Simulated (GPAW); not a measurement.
# CeAg (P4/mmm) in GPAW: single point with PBE

Aim: the single point of CeAg with PBE.

All numbers are computed with GPAW 26.7.0; they aren't measurements. Logs are shortened: lines on timing, memory, paths and dates and some standing lists are left out, and cuts for length are marked. The log counts tension as positive stress, the text compression.

### 1 The structure

Symmetry: P4/mmm, No. 123, tetragonal system. Conventional cell: a = 3.739 Å, b = 3.739 Å, c = 3.811 Å, α = 90.00°, β = 90.00°, γ = 90.00°. Ce (site symmetry 4/mmm) is surrounded by 8 Ag at 3.26 Å and 4 Ce at 3.74 Å. Ag (site symmetry 4/mmm) has 8 Ce at 3.26 Å and 4 Ag at 3.74 Å as nearest neighbours.

### 2 Single point, PBE, collinear spin, ferromagnetic start

run.py

```python
from ase import Atoms
from ase.dft.bandgap import bandgap
from ase.io import write
from ase.units import GPa
from gpaw import GPAW, PW

atoms = Atoms(['Ce', 'Ag'],
              cell=[[3.739, 0.0, 0.0],
                    [0.0, 3.739, 0.0],
                    [0.0, 0.0, 3.811]],
              scaled_positions=[[0.5, 0.5, 0.5],
                                [0.0, 0.0, 0.0]],
              pbc=True)
atoms.set_initial_magnetic_moments([2.5, 0.0])

calc = GPAW(mode=PW(800),
            xc='PBE',
            kpts={'size': (7, 7, 7), 'gamma': True},
            occupations={'name': 'fermi-dirac', 'width': 0.05},
            nbands=30,
            convergence={'density': 1e-05, 'energy': 1e-05},
            maxiter=150,
            txt='gpaw.txt')
atoms.calc = calc
energy = atoms.get_potential_energy()
forces = atoms.get_forces()
stress = atoms.get_stress()
calc.write('gs.gpw')
write('result.traj', atoms)
print(f'Energy: {energy:.6f} eV')
print('Forces (eV/A):')
print(forces.round(4))
print('Stress (GPa):', (stress / GPa).round(3))
print('Moments:', calc.get_magnetic_moments().round(3))
print('Fermi level:', round(calc.get_fermi_level(), 4), 'eV')
print(f'Gap: {bandgap(calc)[0]:.4f} eV, direct: {bandgap(calc, direct=True)[0]:.4f} eV')
```

Potentials or basis: GPAW PAW data sets (gpaw-data 1.2.1), pw.

Launch:

```console
$ OMP_NUM_THREADS=1 python run.py
```

gpaw.txt:

```text
__  _  _
 | _ |_)|_||  |
 |__||  | ||/\| - 26.7.0

Input parameters:
  mode=PW(ecut=800.0),
  convergence={'density': 1e-05, 'energy': 1e-05},
  kpts=MonkhorstPack(size=(7, 7, 7), gamma=True),
  maxiter=150,
  nbands=30,
  occupations=Occupations(name='fermi-dirac', width=0.05),
  xc=XC(name='PBE')

Diagonalizing LCAO Hamiltonian
Converting LCAO to pw mode
   .--------.
  /|        |
 * |        |
 | |   Ce   |
 | |        |
 | .--------.
 |/        /
 Ag-------*

Atoms  # Å, Bohr magnetons
|   | symbol |        x |        y |        z |    initial magnetic moments |
|---|--------|----------|----------|----------|-----------------------------|
| 0 |     Ce | 1.869500 | 1.869500 | 1.905500 | ( 0.0000,  0.0000,  2.5000) |
| 1 |     Ag | 0.000000 | 0.000000 | 0.000000 | ( 0.0000,  0.0000,  0.0000) |

Unit cell  # Å
| periodic |        x |        y |        z |  lengths |    angles |
|----------|----------|----------|----------|----------|-----------|
|      yes | 3.739000 | 0.000000 | 0.000000 | 3.739000 | 90.000000 |
|      yes | 0.000000 | 3.739000 | 0.000000 | 3.739000 | 90.000000 |
|      yes | 0.000000 | 0.000000 | 3.811000 | 3.811000 | 90.000000 |

Number of symmetries: 16
Symmetry operations  # r_c * U_cc + t_c -> r_c
|    | kind |            matrix            |
|----|------|------------------------------|
|  0 |  E   |  1, 0, 0,  0, 1, 0,  0, 0, 1 |
|  1 |  σ   |  1, 0, 0,  0, 1, 0,  0, 0,-1 |
|  2 |  σ   |  1, 0, 0,  0,-1, 0,  0, 0, 1 |
|  3 |  C2  |  1, 0, 0,  0,-1, 0,  0, 0,-1 |
|  4 |  σ   |  0, 1, 0,  1, 0, 0,  0, 0, 1 |
|  5 |  C2  |  0, 1, 0,  1, 0, 0,  0, 0,-1 |
|  6 |  C4  |  0, 1, 0, -1, 0, 0,  0, 0, 1 |
|  7 |  S4  |  0, 1, 0, -1, 0, 0,  0, 0,-1 |
|  8 |  C4  |  0,-1, 0,  1, 0, 0,  0, 0, 1 |
|  9 |  S4  |  0,-1, 0,  1, 0, 0,  0, 0,-1 |
| 10 |  σ   |  0,-1, 0, -1, 0, 0,  0, 0, 1 |
| 11 |  C2  |  0,-1, 0, -1, 0, 0,  0, 0,-1 |
| 12 |  σ   | -1, 0, 0,  0, 1, 0,  0, 0, 1 |
| 13 |  C2  | -1, 0, 0,  0, 1, 0,  0, 0,-1 |
| 14 |  C2  | -1, 0, 0,  0,-1, 0,  0, 0, 1 |
| 15 |  i   | -1, 0, 0,  0,-1, 0,  0, 0,-1 |

BZ-sampling:
  Number of BZ points: 343
  Number of IBZ points: 40

  Monkhorst-Pack size: [7, 7, 7]
  Monkhorst-Pack shift: [0, 0, 0]

K-points  # in reciprocal-cell coordinates
|     |                                coordinates |     weight |
|-----|--------------------------------------------|------------|
|   0 | (  0.00000000,   0.00000000,   0.00000000) | 0.00291545 |
|   1 | (  0.00000000,   0.00000000,   0.14285714) | 0.00583090 |
|   2 | (  0.00000000,   0.00000000,   0.28571429) | 0.00583090 |
|   3 | (  0.00000000,   0.00000000,   0.42857143) | 0.00583090 |
|   4 | (  0.14285714,   0.00000000,   0.00000000) | 0.01166181 |
|   5 | (  0.14285714,   0.00000000,   0.14285714) | 0.02332362 |
|   6 | (  0.14285714,   0.00000000,   0.28571429) | 0.02332362 |
|   7 | (  0.14285714,   0.00000000,   0.42857143) | 0.02332362 |
|   8 | (  0.14285714,   0.14285714,   0.00000000) | 0.01166181 |
|   9 | (  0.14285714,   0.14285714,   0.14285714) | 0.02332362 |
| ... |                                            |            |
|  39 | (  0.42857143,   0.42857143,   0.42857143) | 0.02332362 |

Plane wave coefficients: 2761
Cutoff: 800.0 eV

Spin-components: 2 (collinear spins)
Bands:           30
Projectors:      14
Spin-degeneracy: 1
Datatype:        complex128

Parallelization:
  kpt:    1
  domain: 1
  band:   1

Density:
  Valence electrons: 29.0
  Components: 2
  Grid points: [25 25 25]
  Charge: 0.0  # |e|

Potential:
  Grid points: [25 25 25]

species:
  Ce:
    name:    Cerium
    Z:       58.0
    valence: 12
    core:    46
    charge:  0.0  # [|e|]
    compensation charges:
      type: gauss
      rc: 0.35  # [Å]
      lmax: 2
    cutoffs:
      filter: 1.17  # [Å]
      core: 2.14  # [Å]
    projectors
    | kind |    occ | energy [eV] | rcut [Å] |
    |------|--------|-------------|----------|
    |   5s |  2.000 |     -40.589 |    1.164 |
    |   6s |  2.000 |      -3.745 |    1.164 |
    |   5p |  6.000 |     -23.225 |    1.164 |
    |   6p |  0.000 |      -1.348 |    1.164 |
    |   5d |  1.000 |      -3.058 |    1.164 |
    |   4f |  1.000 |      -5.376 |    1.164 |
    |    d |        |      24.153 |    1.164 |
    |    f |        |      21.835 |    1.164 |

    Using partial waves for Ce as LCAO basis

  Ag:
    name:    Silver
    Z:       47.0
    valence: 17
    core:    30
    charge:  0.0  # [|e|]
    compensation charges:
      type: gauss
      rc: 0.40  # [Å]
      lmax: 2
    cutoffs:
      filter: 2.35  # [Å]
      core: 2.19  # [Å]
    projectors
    | kind |    occ | energy [eV] | rcut [Å] |
    |------|--------|-------------|----------|
    |   5s |  1.000 |      -4.401 |    1.286 |
    |   4p |  6.000 |     -58.577 |    1.328 |
    |   5p |  0.000 |      -0.738 |    1.328 |
    |   4d | 10.000 |      -7.446 |    1.180 |
    |    s |        |      22.811 |    1.286 |
    |    d |        |      19.766 |    1.180 |

    Using partial waves for Ag as LCAO basis

Reference energy: -385702.149018  # eV

eigensolver:
  PPCG
  Converge bands: occupied
  niter=2

density mixing:
  MSR1-Mixer
  Pratt-step length: 0.05
  Maximum mixing coefficient: 0.75
  Old densities: 10
  SVD Regularization: 0.005
  Good broyden scale: 1.0
  Trust region scale: 1.0
  Backstep threshold: 4.0
  History deletion threshold: 6.0
  Fourier metric: weight=20.0, sigma=0.015

occupation numbers:
  Fermi-Dirac:
    width: 0.0500  # eV

poisson solver:
  ecut: 6400.0  # eV

xc functional:
  name: PBE with 2 nearest neighbor stencil

convergence criteria:
- Maximum integral of absolute [dens]ity change: 1e-05 electrons / valence electron
- Maximum [total energy] change in last 3 cyles: 1e-05 eV / valence electron
- Maximum integral of absolute [eigenst]ate change: 4e-08 eV^2 / valence electron
maximum number of iterations: 150

SCF iterations
|iter     | |      energy | eigst |  dens |  magmom |
|---------|-|-------------|-------|-------|---------|
|iter:   1| |  -23.831212 | -0.36 |       |  +2.4603|
|iter:   2| |  -13.260878 | -0.55 | -0.13 |  +2.4947|
|iter:   3| |  -11.800134 | -2.59 | -0.79 |  +2.4256|
|iter:   4| |   -9.792673 | -0.78 | -0.83 |  +2.0861|
|iter:   5| |   -8.954653 | -1.66 | -0.75 |  +2.1934|
|iter:   6| |  -12.868019 | -0.96 | -1.07 |  +1.8524|
|iter:   7| |   -8.986581 | -1.56 | -0.53 |  +1.8961|
|iter:   8| |   -8.731491 | -2.21 | -0.99 |  +1.7454|
|iter:   9| |   -8.804970 | -2.91 | -1.78 |  +1.6976|
|iter:  10| |   -8.890172 | -3.43 | -1.33 |  +1.6902|
|iter:  11| |   -8.778899 | -3.57 | -1.22 |  +1.6123|
|iter:  12| |   -9.036379 | -2.10 | -1.41 |  +1.5015|
|iter:  13| |   -8.873606 | -2.08 | -1.03 |  +1.5546|
|iter:  14| |   -8.713838 | -2.85 | -1.25 |  +1.4332|
|iter:  15| |   -8.712894 | -4.23 | -2.05 |  +1.3406|
|iter:  16| |   -8.712800 | -5.21 | -2.45 |  +1.2861|
|iter:  17| |   -8.713361 | -5.12 | -2.44 |  +1.2823|
|iter:  18| |   -8.713999 | -4.76 | -2.65 |  +1.3336|
|iter:  19| |   -8.713999 | -5.76 | -3.12 |  +1.3475|
|iter:  20| |   -8.714063c| -6.67 | -3.26 |  +1.3511|
|iter:  21| |   -8.714127c| -6.53 | -3.55 |  +1.3535|
|iter:  22| |   -8.714124c| -7.26 | -3.95 |  +1.3541|
|iter:  23| |   -8.714122c| -6.99 | -4.19 |  +1.3544|
|iter:  24| |   -8.714126c| -8.22c| -4.62 |  +1.3545|
|iter:  25| |   -8.714125c| -8.40c| -5.00 |  +1.3543|
|iter:  26| |   -8.714125c| -8.83c| -5.39c|  +1.3542|

Converged in 26 steps
Energy contributions relative to reference atoms: (reference = -385702.149018)

Energy contributions:
  Kinetic:          -3.808445
  Coulomb:           3.109481
  Zero:              0.012467
  External:          0.000000
  Xc:               -7.984729
  Entropy:          -0.085798
  Spinorbit:         0.000000
  ----------------------------
  Free energy:      -8.757024
  Extrapolated:     -8.714125

dipole moment: (-11.814301, -11.814301, -12.041803)  # |e|*Ang

Total magnetic moment: (0.000000, 0.000000, 1.354228)

Local magnetic moments
|        x |        y |        z |
|----------|----------|----------|
| 0.000000 | 0.000000 | 0.934385 |  # Ce   0
| 0.000000 | 0.000000 | 0.025833 |  # Ag   1

Fermi level: 9.347
Eigenvalues  # (at kpt = [0.000, 0.000, 0.000])
| band index |      eig [eV] | occ [0-1] |      eig [eV] | occ [0-1] |
|------------|---------------|-----------|---------------|-----------|
|          0 |       -46.537 |     1.000 |       -46.526 |     1.000 |
|        ... |               |           |               |           |
|          6 |        -8.231 |     1.000 |        -7.769 |     1.000 |
|          7 |         3.903 |     1.000 |         4.099 |     1.000 |
|          8 |         4.038 |     1.000 |         4.120 |     1.000 |
|          9 |         4.042 |     1.000 |         4.143 |     1.000 |
|         10 |         4.712 |     1.000 |         4.724 |     1.000 |
|         11 |         4.712 |     1.000 |         4.724 |     1.000 |
|         12 |         4.746 |     1.000 |         4.757 |     1.000 |
|         13 |         9.307 |     0.688 |         9.888 |     0.000 |
|         14 |         9.405 |     0.239 |         9.891 |     0.000 |
|         15 |         9.455 |     0.103 |        10.081 |     0.000 |
|         16 |         9.462 |     0.091 |        10.083 |     0.000 |
|         17 |         9.486 |     0.058 |        10.083 |     0.000 |
|         18 |         9.486 |     0.058 |        10.108 |     0.000 |
|         19 |         9.487 |     0.056 |        10.160 |     0.000 |
|         20 |         9.487 |     0.056 |        10.160 |     0.000 |
|        ... |               |           |               |           |
|         29 |        22.177 |     0.000 |        22.486 |     0.000 |

No gap
No difference between direct/indirect transitions

Forces  # eV/Ang
|       x |       y |       z |
|---------|---------|---------|
| 0.00000 | 0.00000 | 0.00000 |  # Ce   0
| 0.00000 | 0.00000 | 0.00000 |  # Ag   1

Stress tensor  # eV/Ang^3
|        x |        y |        z |
|----------|----------|----------|
| 0.006772 | 0.000000 | 0.000000 |
| 0.000000 | 0.006772 | 0.000000 |
| 0.000000 | 0.000000 | 0.005435 |

# Writing to gs.gpw (mode='')
```

Run time: 2 min. Hardware: 1 thread of Intel Xeon 6975P-C (Granite Rapids), shared host; peak memory 0.32 GiB.

Results:

```
Free energy            : -8.7570 eV
Pressure               : -1.0 GPa
Band gap on the k mesh : none (metal or under the smearing width)
Net moment             : 1.35 μB per cell
Site moments           : Ce +0.93; Ag +0.03 μB
```

Levels at points of the mesh, in eV from the Fermi level:
Spin up:
| k point | band 12 | band 13 | band 14 | band 15 | band 16 | band 17 | band 18 | band 19 |
| --- | --- | --- | --- | --- | --- | --- | --- | --- |
| (0.00, 0.00, 0.00) | -4.63 | -4.60 | -0.04 | 0.06 | 0.11 | 0.12 | 0.14 | 0.14 |
Spin down:
```csv
k point,band 11,band 12,band 13,band 14,band 15,band 16,band 17,band 18
"(0.00, 0.00, 0.00)",-4.62,-4.62,-4.59,0.54,0.54,0.73,0.74,0.74
```

Caveat: one-centre terms of the f shell are cut off; the magnetic or orbital state may not be the lowest; spin-orbit coupling is left out, which moves the levels of the heavy elements; without U or exact exchange the f levels are misplaced, which can close gaps and shift moments and volumes. The state reached can hang on the start; a lower one may exist.
